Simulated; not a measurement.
**Two inputs for Hg₃Te₂Br₂**

Cell: a structure deposited in the COD, ions relaxed with PBE at fixed cell.

```cif
data_Hg3Te2Br2
_symmetry_space_group_name_H-M 'I2_13'
_symmetry_Int_Tables_number 199
_cell_length_a 9.5400
_cell_length_b 9.5400
_cell_length_c 9.5400
_cell_angle_alpha 90.000
_cell_angle_beta 90.000
_cell_angle_gamma 90.000
loop_
_atom_site_label
_atom_site_type_symbol
_atom_site_symmetry_multiplicity
_atom_site_Wyckoff_symbol
_atom_site_fract_x
_atom_site_fract_y
_atom_site_fract_z
Hg Hg 12 b 0.3131 0.0000 0.2500
Te Te 8 a 0.2815 0.2815 0.2815
Br Br 8 a 0.0180 0.0180 0.0180
```

One atom of each set is listed; the run and its k-mesh use a cell of 14 atoms with edges of 8.26, 8.26, 8.26 Å.

Reference run. All values are calculated (DFT, PBE, plane waves and PAW, scalar-relativistic, 420 eV cutoff, Γ-centred 4×4×4 k-points, Fermi–Dirac smearing 0.02 eV), not measured.

Question: The input is changed as follows: `kpoints.mp_grid.shift`: not typed → [0.5, 0.5, 0.5]; `kpoints.mp_grid.grid`: [4, 4, 4] → [2, 2, 2]. What happens to V_zz (10²¹ V/m²) and η?

Answer: 

| site | V_zz reference | η reference | V_zz changed | η changed |
| --- | --- | --- | --- | --- |
| Hg | -40.3 | 0.31 | -41.3 | 0.30 |
| Te | -10.74 | 0.00 | -11.39 | 0.00 |
| Br | -9.45 | 0.00 | -10.10 | 0.00 |

The largest change of V_zz is on Hg, from -40.3 to -41.3. In per cent, |V_zz| changes by +3 on Hg, +6 on Te, +7 on Br (all sites that start above 0.5). In the changed run the k-mesh is coarser than the standard one, so its values aren't converged ones.

On the reference run: Spin–orbit coupling is left out, which by the program's warning shifts gradients at and beside heavy atoms such as Hg by some per cent, and by up to a factor of two.

Cost: of two timed runs behind this (inputs of 14 atoms), the shorter needed 23 s of wall time and the longer 3.1 min, on one thread of Arm Neoverse V1. Launch command: `dft run input.yaml --threads 1 --pin off --max-ram 3072MiB --backend cpu --events-out ev --progress --plain --runs-dir out`. The hosts were shared with other jobs. The program was a development build.
